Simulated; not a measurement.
# ZrB (Fm-3m): reference runs

How does ZrB come out in PBE? The cell is run as given.

Program: an electronic-structure code. These are calculated values, not measurements. Logs are shortened: lines on timing, memory, paths and dates and some standing lists are left out, and cuts for length are marked.

### 1 The crystal as given

It takes space group Fm-3m (No. 225, cubic). Conventional cell: a = 4.650 Å, b = 4.650 Å, c = 4.650 Å, α = 90.00°, β = 90.00°, γ = 90.00°. Around Zr (site symmetry m-3m) lie 6 B at 2.33 Å. B (site symmetry m-3m) is surrounded by 6 Zr at 2.33 Å.

### 2 Single point, PBE

input.yaml reads:

```yaml
crystal:
  lattice:
    - [0.0, 2.325, 2.325]
    - [2.325, 0.0, 2.325]
    - [2.325, 2.325, 0.0]
  atoms:
    - { symbol: Zr, position: [0.0, 0.0, 0.0] }
    - { symbol: B, position: [0.5, 0.5, 0.5] }
kpoints:
  mp_grid: { grid: [10, 10, 10] }
scf:
  occupations: { method: fermi_dirac, width: 0.05 }
hamiltonian:
  xc: pbe
  pseudopotentials: { kind: all_electron, lapw: { basis_error: 0.001 } }
output:
  forces: true
  stress: true
  eigenvalues: true
  populations: true
```

Potentials or basis: all-electron LAPW, scalar-relativistic.

The run is started by

```
dft run input.yaml --threads 1 --pin off --max-ram 2560MiB --backend cpu --events-out ev --progress --plain --runs-dir out
```

Standard output:

```text
Warning: RAYON_NUM_THREADS=1 ignored (pool sized by the plan → 1); use --threads N
Zr: projections on atomic orbitals take those of the free atom 1s2 2s2 2p6 3s2 3p6 3d10 4s2 4p6 4d2 5s2, of charge +0.00 (hamiltonian.pseudopotentials.projection_atoms)
B: projections on atomic orbitals take those of the free atom 1s2 2s2 2p1, of charge +0.00 (hamiltonian.pseudopotentials.projection_atoms)
LAPW: plane waves up to 8.025 Å⁻¹, error target 1.0e-3 eV per atom; small_component_spin mean_spin; B in spheres of 0.980 Å, 5 of its electrons in bands, Dirac shells []; Zr in spheres of 1.345 Å, 30 of its electrons in bands, Dirac shells [] (how accurate: hamiltonian.pseudopotentials.lapw.basis_error, Limitations)
Engine: dft, x86_64-unknown-linux-gnu
Pseudopotentials: kind: all_electron
Pseudopotential: Zr, LAPW, valence charge 30, lapw/all_electron/scalar/gaussian/Zr, Koelling and Harmon's equation, gaussian nucleus
Pseudopotential: B, LAPW, valence charge 5, lapw/all_electron/scalar/gaussian/B, Koelling and Harmon's equation, gaussian nucleus
Functional definition: PBE
  parameter kappa = 0.804
  parameter beta = 0.06672455060314922
  exchange = pbe_x(kappa = kappa, mu = beta*pi^2/3)
  correlation = pbe_c(beta = beta)
Crystal: 2 atoms, lattice volume = 25.136 Å³
Basis set: ecut = 245.39449776822983 eV, 229 PW (Γ), exchange–correlation at level 2
Bands: 22, of which v1, the nominal top of the filled ones, is band 18 counted from 1 (17 counted from 0)
Symmetry: 48 space group operations
Space group: Fm-3m (ITA 225), of the structure as read, at distance tolerance 2.9e-5 Å
k-points: 47 of 1000
Non-local potential: Zr, projectors of the file, none
Non-local potential: B, projectors of the file, none
Initial density: superposition of atomic densities (chi_scale 0.1, normalization cell, long waves kept (reshape's long-wave potential 0.00 eV rms))
Initial wavefunctions: plane waves of lowest kinetic energy (no species holds an atomic orbital)
Functional: x = pbe(κ = 0.804, μ = 0.2195149727645171), c = pbe(β = 0.06672455060314922)
iter 1 solved again at ethr=5.48e-3 eV; its pass at ethr=1.00e-1 eV (dr2=1.92e0 eV) is discarded
SCF iter   1: F=—  HF=-98604.422904 eV  |F-HF|=—  |Δ(HF+E_count)|=         —  Δρ=7.32e-2  dr2=1.92e0  ethr=5.48e-3  ⟨swp⟩=2.0  Hψ=6664  notcnv=0
preconditioner: auto → Kerker (q_TF=auto, 2.883 Å⁻¹)  [metal: Δε(μ)=0.047 eV  Ē_g=18.197 eV  σ=0.050 eV  W_gap=0.22  n_scr=14 (ndim 8)  ℏωp=26.7 eV  f_vac=0.000  D(μ)=1.13/eV (n_scr^D=14)]
SCF iter   2: F=—  HF=-98603.720432 eV  |F-HF|=—  |Δ(HF+E_count)|=   7.02e-1  Δρ=2.76e-2  dr2=2.81e-1  ethr=5.48e-3  ⟨swp⟩=2.8  Hψ=2883  notcnv=0
SCF iter   3: F=—  HF=-98603.676116 eV  |F-HF|=—  |Δ(HF+E_count)|=   4.43e-2  Δρ=1.43e-2  dr2=7.62e-2  ethr=8.04e-4  ⟨swp⟩=2.0  Hψ=3176  notcnv=0
iter 4 solved again at ethr=2.05e-6 eV; its pass at ethr=2.18e-4 eV (dr2=7.19e-4 eV) is discarded
SCF iter   4: F=—  HF=-98603.672634 eV  |F-HF|=—  |Δ(HF+E_count)|=         —  Δρ=1.93e-3  dr2=7.22e-4  ethr=2.05e-6  ⟨swp⟩=2.1  Hψ=5236  notcnv=0
the basis was enlarged: its passes take 142.0 KiB over the memory plan, 1 of 1 planned eigensolver slots
SCF iter   5: F=—  HF=-98603.671732 eV  |F-HF|=—  |Δ(HF+E_count)|=   9.02e-4  Δρ=1.06e-3  dr2=2.77e-4  ethr=2.05e-6  ⟨swp⟩=2.0  Hψ=2981  notcnv=0
SCF iter   6: F=—  HF=-98603.671727 eV  |F-HF|=—  |Δ(HF+E_count)|=   5.18e-6  Δρ=3.75e-4  dr2=4.82e-5  ethr=7.92e-7  ⟨swp⟩=2.0  Hψ=2981  notcnv=0
SCF iter   7: F=—  HF=-98603.671722 eV  |F-HF|=—  |Δ(HF+E_count)|=   5.35e-6  Δρ=5.73e-5  dr2=8.02e-7  ethr=1.38e-7  ⟨swp⟩=2.0  Hψ=2981  notcnv=0
SCF iter   8: F=—  HF=-98603.671722 eV  |F-HF|=—  |Δ(HF+E_count)|=   4.25e-8  Δρ=1.93e-5  dr2=1.06e-7  ethr=2.29e-9  ⟨swp⟩=2.0  Hψ=2982  notcnv=0
SCF iter   9: F=-98603.671722 eV  HF=-98603.671722 eV  |F-HF|=6.55e-10  |Δ(HF+E_count)|=   1.99e-8  Δρ=2.81e-6  dr2=1.16e-9  ethr=3.02e-10  ⟨swp⟩=2.9  Hψ=3086  notcnv=0
SCF 1 converged in 9 iterations: F = -98603.671722 eV  dr2 = 1.16e-9
SCF converged after 9 iterations
Free energy (F): -98603.671722 eV
Harris-Foulkes:  -98603.671722 eV  (|F-HF|=6.55e-10)
Internal energy: -98603.663037 eV  (E = F + TS)
E sigma→0 (E₀):  -98603.667379 eV
Entropy (-TS):   -0.008685 eV (-4.342 meV/atom)
Fermi energy:    16.279801 eV
--- Per-component energies (eV) ---
  E_band       = -4345.508773
  E_kinetic    = 101838.912550
  E_xc         = -3225.067453
  E_electrostatic = -197217.508133  (all electrons and nuclei)
  E_smearing   = -0.008685  (= −TS)
  E_closure    = 0.000000  (closes the sum)
  E_atoms      = -98589.298602  (free atoms, spherical and without spin; not in F)
  Σ components = -98603.671722   (vs F -98603.671722, Δ=0.00e0)
  Basis errors (estimates in eV, not in F): energy 3.9e-4 per atom: plane waves 3.5e-4 (1.9e-4 summed), levels above the bands 2.8e-36, relativity 3.0e-8, radial functions 4.1e-5, core shells 5.4e-13; eigenvalues (radial functions only) 3.9e-6; not estimated: angular momenta, meshes, grids; target (lapw.basis_error) 1.0e-3; muffin-tin radii B 0.980 Å, Zr 1.345 Å
--- Forces (eV/Å), atoms counted from 1 ---
  atom   1  Zr    -0.00000000     0.00000000    -0.00000000
  atom   2  B      0.00000000     0.00000000     0.00000000
  max |Σ_I F_I| component: 4.93e-31 eV/Å
--- Stress (GPa, compression-positive) ---
       34.653009      -0.000000       0.000000
       -0.000000      34.653009      -0.000000
        0.000000      -0.000000      34.653009
  P = ⅓ Tr σ = 34.6530 GPa (346.530 kbar)
--- Band table (eV; the first three rows and the last of 47) ---
  k-point 0: bands = ["-380.0777", "-292.9595", "-292.9595", "-292.9595", "-155.2134", "-150.1216", "-150.1216", "-150.1216", "-150.1089", "-150.1089", "-30.4754", "-8.2227", "-8.2227", "-8.2227", "7.9574", "18.2124", "18.2124", "18.2124", "19.9892", "19.9892", "20.0960", "20.0960"]
  k-point 1: bands = ["-380.0777", "-292.9595", "-292.9595", "-292.9595", "-155.2134", "-150.1216", "-150.1216", "-150.1216", "-150.1089", "-150.1089", "-30.4641", "-8.3210", "-8.2318", "-8.2318", "8.2298", "17.4417", "17.9079", "17.9079", "18.8846", "18.8846", "20.4715", "22.0426"]
  k-point 2: bands = ["-380.0777", "-292.9595", "-292.9595", "-292.9595", "-155.2134", "-150.1216", "-150.1216", "-150.1216", "-150.1089", "-150.1089", "-30.4342", "-8.5705", "-8.2554", "-8.2554", "8.9792", "16.0915", "16.6909", "16.6909", "19.4003", "19.4003", "20.9463", "24.2936"]
  k-point 46: bands = ["-380.0777", "-292.9595", "-292.9595", "-292.9595", "-155.2134", "-150.1216", "-150.1216", "-150.1216", "-150.1089", "-150.1089", "-30.3142", "-8.9044", "-8.7417", "-8.5653", "10.6560", "15.2047", "15.4726", "15.5942", "20.7139", "22.1897", "23.2359", "24.4444"]
--- Löwdin populations: 2 sites ---
  site symbol       q [e]
     0     Zr     39.4182
     1      B      5.5602
  spilling = 0.000481 (of n_electrons = 45.000000)
```

Run time: 8.8 s. Hardware: 1 thread of Intel Xeon Platinum 8259CL at 2.50GHz (Skylake/Cascade Lake), shared host; peak memory 0.32 GiB.

Results:

* Free energy: -98603.6717 eV
* Pressure: 34.7 GPa
* Band gap on the k mesh: none (metal or under the smearing width)
* Loewdin charges: Zr +0.58; B -0.56 e

Levels at points of the mesh, in eV from the Fermi level:
```
             k point  band 16  band 17  band 18  band 19  band 20  band 21
  (0.00, 0.00, 0.00)     1.93     1.93     1.93     3.71     3.71     3.82
 (0.00, 0.00, -0.50)    -3.61    -1.41    -1.41     5.78     5.78     7.38
(0.00, -0.50, -0.50)    -1.11    -0.29     2.55     2.55     5.48     6.95
```

Caveat: the pressure on the cell as given is tens of GPa.

### 3 Equation of state, PBE

Potentials or basis: all-electron LAPW, scalar-relativistic.

No new run: the results of the series are fitted here.

What came out:

```
Equilibrium volume : outside the volumes run
```

Energy against volume, from the lowest point:
| volume (Å³/atom) | energy (meV/atom) |
| --- | --- |
| 11.814 | 333.09 |
| 12.065 | 253.91 |
| 12.317 | 185.26 |
| 12.568 | 126.32 |
| 12.819 | 76.28 |
| 13.071 | 34.39 |
| 13.322 | 0.00 |
